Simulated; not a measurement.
A first try at a relaxation of the ions of O, space group R-3m, using the program through its Python package.

`run_relax.py`
```python
"""Ionic relaxation of O."""

import dft
import matplotlib.pyplot as plt
import numpy as np
from pymatgen.core import Lattice, Structure
from pymatgen.io.ase import AseAtomsAdaptor

params = {
    "mesh": (6, 6, 6),
    "occupations": "fixed",
    "functional": "pbesol",
    "cutoff": 450,
}


def main() -> None:
    pmg_structure = Structure(
        Lattice([(1.42335, 0.821772, 3.4083), (-1.42335, 0.821772, 3.4083), (0.0, -1.643543, 3.4083)]),
        ["O", "O"],
        [
            (0.0577, 0.0577, 0.0577),
            (0.9423, 0.9423, 0.9423),
        ],
    )
    crystal = dft.Crystal.from_ase(AseAtomsAdaptor.get_atoms(pmg_structure))
    # a displaced start

    model = (
        crystal.move(1, to=(0.954614, 0.919485, 0.967471)).calculation()
        .kpoints(*params["mesh"])
        .occupations(params["occupations"])
        .functional(params["functional"])
        .basis(params["cutoff"])
        .relax()
        .band_table()
    )
    steps = []


    def collect(event):
        if event["event"] == "relax_step":
            steps.append(event["data"])


    outcome = model.session().plan().execute(on_event=collect)
    data = outcome.report
    for s in steps:
        flag = "" if s["accepted"] else "  (rejected)"
        print("step %2d  E = %.5f eV  largest force component = %.4f eV/A%s" % (s["step"], s["lagrangian_ev"], s["allowed_force_max_ev_ang"], flag))

    first, last = steps[0], steps[-1]
    symbols = [site.symbol for site in outcome.lattice.sites]
    print(f"energy gained {first['lagrangian_ev'] - last['lagrangian_ev']:.4f} eV in {len(steps) - 1} steps")

    fig, (top, bottom) = plt.subplots(2, 1, sharex=True, figsize=(4.5, 4))
    top.plot([s["lagrangian_ev"] - last["lagrangian_ev"] for s in steps], "o-")
    top.set_ylabel("E - E(final) (eV)")
    bottom.semilogy([max(s["allowed_force_max_ev_ang"], 1e-6) for s in steps], "s-")
    bottom.set(xlabel="step", ylabel="largest force (eV/A)")
    fig.tight_layout()
    fig.savefig("relax.png", dpi=100)

    moved = np.linalg.norm(np.array(last["positions_ang"]) - np.array(first["positions_ang"]), axis=1)
    print("displacement by atom (A):", " ".join(f"{s}:{d:.3f}" for s, d in zip(symbols, moved)))

    print("atom   start x y z (A)              end x y z (A)")
    for symbol, a, b in zip(symbols, first["positions_ang"], last["positions_ang"]):
        print(f"{symbol:3s}", " ".join(f"{v:8.4f}" for v in a), "  ", " ".join(f"{v:8.4f}" for v in b))

    n_atoms = len(data["lattice"]["sites"])
    print("F =", round(data["free_energy_ev"], 4), "eV for", n_atoms, "atoms")
    print("E(sigma -> 0) =", round(data["energy_sigma0_ev"], 4), "eV, TS =", round(data["entropy_ts_ev"], 5), "eV")
    print("closed by", data["closed_by"], "after", data["n_iterations"], "iterations")

    edges = data.get("band_edges_ev")
    if edges:
        print(f"band edges on the mesh: {edges[0]:.3f} and {edges[1]:.3f} eV, gap {edges[1] - edges[0]:.3f} eV")
    else:
        print("no band edges reported (a metal, or a gap too narrow for this smearing); Fermi level", round(data["fermi_energy_ev"], 3), "eV")


if __name__ == "__main__":
    main()
```

Running `python run_relax.py` prints:
```text
RunWarning: iter 1: σ=0 fill of 6 bands saw a band overlap (occupied 3.7931 eV > unoccupied 2.5937 eV) — on an unconverged iterate often a transient of an unconverged empty band; one that stands at [...]
RunWarning: the bands overlap at the fill by count (6 filled at each k-point of a channel): the highest filled level, 3.009964 eV at k-index 111, stands 1.1230 eV over the lowest empty one, 1.887006 [...]
step  1  E = -1115.82526 eV  largest force component = 7.0335 eV/A
step  2  E = -1115.96532 eV  largest force component = 1.7030 eV/A
step  3  E = -1115.91743 eV  largest force component = 3.7507 eV/A  (rejected)
step  4  E = -1116.06490 eV  largest force component = 0.4613 eV/A
step  5  E = -1116.07085 eV  largest force component = 0.0206 eV/A
step  6  E = -1116.07085 eV  largest force component = 0.0206 eV/A
step  7  E = -1116.07085 eV  largest force component = 0.0014 eV/A
energy gained 0.2456 eV in 6 steps
displacement by atom (A): O:0.053 O:0.053
atom   start x y z (A)              end x y z (A)
O    -0.0000   0.0000   0.5900      0.0249  -0.0274   0.6281
O     0.0500  -0.0500   9.6849      0.0251  -0.0226   9.6468
F = -1116.0709 eV for 2 atoms
E(sigma -> 0) = -1116.0709 eV, TS = 0.0 eV
closed by deck_thresholds after 4 iterations
no band edges reported (a metal, or a gap too narrow for this smearing); Fermi level 3.01 eV
```
(Warnings from the package without file and line, shortened, repeats left out.)

The script ran to its end, but the result can't be trusted. Why?

The fault: fixed occupations, though the bands overlap at this level of theory. Mended:

```diff
--- before
+++ after
@@ -10,3 +10,4 @@
     "mesh": (6, 6, 6),
-    "occupations": "fixed",
+    "occupations": "fermi_dirac",
+    "width_ev": 0.1,
     "functional": "pbesol",
@@ -31,3 +32,3 @@
         .kpoints(*params["mesh"])
-        .occupations(params["occupations"])
+        .occupations(params["occupations"], width=params["width_ev"])
         .functional(params["functional"])
```

The mended script runs so:

Running `python run_relax.py` prints:
```text
step  1  E = -1116.01729 eV  largest force component = 7.0278 eV/A
step  2  E = -1116.05669 eV  largest force component = 2.4003 eV/A
step  3  E = -1116.09925 eV  largest force component = 4.0286 eV/A
step  4  E = -1116.26556 eV  largest force component = 0.0719 eV/A
step  5  E = -1116.26575 eV  largest force component = 0.0011 eV/A
step  6  E = -1116.26575 eV  largest force component = 0.0009 eV/A
energy gained 0.2485 eV in 5 steps
displacement by atom (A): O:0.052 O:0.052
atom   start x y z (A)              end x y z (A)
O    -0.0000   0.0000   0.5900      0.0250  -0.0251   0.6282
O     0.0500  -0.0500   9.6849      0.0250  -0.0249   9.6467
F = -1116.2658 eV for 2 atoms
E(sigma -> 0) = -1116.2363 eV, TS = 0.05885 eV
closed by deck_thresholds after 2 iterations
no band edges reported (a metal, or a gap too narrow for this smearing); Fermi level 2.14 eV
```

What to keep in mind:
- Absolute energies stand on the zero of these potentials, so only differences at equal settings mean something. A total without «per atom» is that of the cell as typed.
- The mesh is modest for a metal, so energies can be off by several to tens of meV an atom and pressures by half a GPa or more; differences at equal mesh fare better.
- Only differences from the Fermi energy are physical; the zero of the scale is a convention.
- Energies along a relaxation are free energies. A last row that repeats the one before re-solves the same geometry more tightly.
- No spin polarisation was allowed.
- This isn't the structure that O takes at ambient conditions.
- Levels are Kohn-Sham eigenvalues on this mesh.
- Hardware and time: 15 s on 1 thread of Arm Neoverse V1, on a shared host, peak memory 0.46 GiB.

(Lines on the test bed's own set-up are left out of the output.)
